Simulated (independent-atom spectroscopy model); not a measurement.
# Microprobe k-ratios of Na₂MgC₂O₆

Material: Na₂MgC₂O₆, density 2.733 g/cm³ (from a cell in the Crystallography Open Database). Simulated microprobe data: single-scattering Monte Carlo (8000 tracks, Dirac elastic cross sections, Joy-Luo stopping), k-ratios against notional pure-element standards, absorption on the way out, no fluorescence or Coster-Kronig feeding. H to Be give no line. Absorption of lines under 1 keV comes from tables that are poor there, so their k-ratios are uncertain by tens of per cent; lines near an edge of the matrix are ill-defined too.

Beam 15 keV at normal incidence, take-off angle 40°.

```tsv
line	mass share (%)	k-ratio	k / mass fraction	escaping fraction	mean depth (nm)
Na Kα	24.2	0.132	0.55	0.49	750
Mg Kα	12.8	0.0688	0.54	0.49	730
C Kα	12.6	0.0417	0.33	0.14	800
O Kα	50.4	0.296	0.59	0.38	780
```

Run: 0.43 s of CPU time on 1 thread of Intel(R) Xeon(R) Processor @ 2.60GHz (shared host), peak memory 0.87 GiB. The time includes the standards where they had not yet been cached.
